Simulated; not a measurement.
Rigid cleavage in InGaP₂

Level of theory: DFT PBEsol, scalar-relativistic, plane waves, PAW. Settings: plane waves to 420 eV, k-mesh 9×5×4 (Γ-centred), Gaussian smearing 0.05 eV. No spin polarisation. Energies are free energies at this smearing, counted from the undisturbed cell; pressure is positive in compression.

Reference structure (as given, not relaxed at this level; it stands at -2.6 GPa, and it needn't be the usual structure):

```
In Ga P
1.0
     2.02737   -3.51151    0.00000
     2.02737   -1.17050   -6.63434
    10.13686    3.51151    0.00000
In Ga P
3 3 6
Direct
  0.66700 0.49926 0.06345
  0.00033 0.49926 0.39678
  0.33366 0.49926 0.73012
  0.00029 0.99934 0.89677
  0.33363 0.99934 0.23011
  0.66696 0.99934 0.56344
  0.15943 0.64128 0.93656
  0.49277 0.64128 0.26989
  0.82610 0.64128 0.60322
  0.83994 0.11013 0.10669
  0.17328 0.11013 0.44002
  0.50661 0.11013 0.77335
```

The cut lies on the cell's a–b face, a (0 1 -1) plane (indices in the standard cell, whose axes needn't be the Cartesian ones shown) of area 27.32 Å², between layers 1.32 Å apart. Vector c is lengthened by d along the normal with the atoms' Cartesian places fixed: one unrelaxed cut a cell.

```tsv
d (Å)	energy (J/m²)	traction dE/dd (GPa)	gap on the mesh (eV)
-0.30	0.21	-18.8	0.52
0.00	0.00	2.6	0.48
0.25	?	12.8	?
0.50	?	17.8	?
1.00	1.53	17.8	0.00
1.50	?	?	0.00
2.00	2.71	5.9	0.00
3.00	3.02	1.3	0.00
4.50	3.09	0.1	0.00
6.00	3.10	0.0	0.02
```

Where the gap reads zero the k-mesh, chosen for the insulator, is on the coarse side.

Question: Give the withheld values.

Answer: energy (J/m²) at d (Å) = 0.25: 0.20; gap on the mesh (eV) at d (Å) = 0.25: 0.21; energy (J/m²) at d (Å) = 0.50: 0.60; gap on the mesh (eV) at d (Å) = 0.50: 0.04; energy (J/m²) at d (Å) = 1.50: 2.27; traction dE/dd (GPa) at d (Å) = 1.50: 11.8.

Cost: 10 runs of about 52 core-minutes in all, on Arm Neoverse V1 (shared hosts).